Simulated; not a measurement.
The system is CSO.

```
CELL_PARAMETERS angstrom
3.29399 1.90179 2.02352
-3.29399 1.90179 2.02352
0.00000 -3.80357 2.02352
ATOMIC_POSITIONS crystal
S 0.54100 0.54100 0.54100
O 0.99149 0.99149 0.99149
C 0.79770 0.79770 0.79770
```

The cell comes from a database or a generator and needn't be the stable form of this composition.

Base run:

- Program: an electronic-structure code
- Functional: PBEsol
- Potentials or basis: built-in PAW
- Cutoff: 420 eV
- Density cutoff: 1680 eV
- k mesh: 6 × 6 × 6
- Occupations: fixed
- Spin: no spin polarisation

Its results: band gap on the k mesh 4.91 eV, indirect (least direct gap 5.05 eV); pressure -0.6 GPa; largest force 1.053 eV/Å.

Question: The run is repeated on the same cell with these changes: functional from PBEsol to r2SCAN; cutoff from 420 eV to 500 eV; density cutoff from 1680 eV to 2000 eV; level from pbesol to r2scan. What comes out?

Answer: Band gap on the k mesh 5.38 eV, indirect (least direct gap 5.51 eV); pressure -1.7 GPa; largest force 1.590 eV/Å.

Caveats: the PAW data sets come from PBE, with cores solved anew for the run's functional, which leaves a small shift of forces and pressure; forces of over 1 eV/Å show positions far from the minimum, so gaps and moduli don't describe the material at rest.

Not every run made on this cell is shown here.

Wall times with 3 atoms in the input: PBEsol band structure, 1.8 s; r2SCAN band structure, 4.1 s. They ran on 2 threads of AMD EPYC 7R13 (Zen 3). Launch command: `dft run input.yaml --threads 2 --pin off --max-ram 29491MiB --backend cpu --events-out ev --progress --plain --runs-dir out`. This isn't a like-for-like benchmark. The hosts were shared, so the times are rough. The program was a development build.
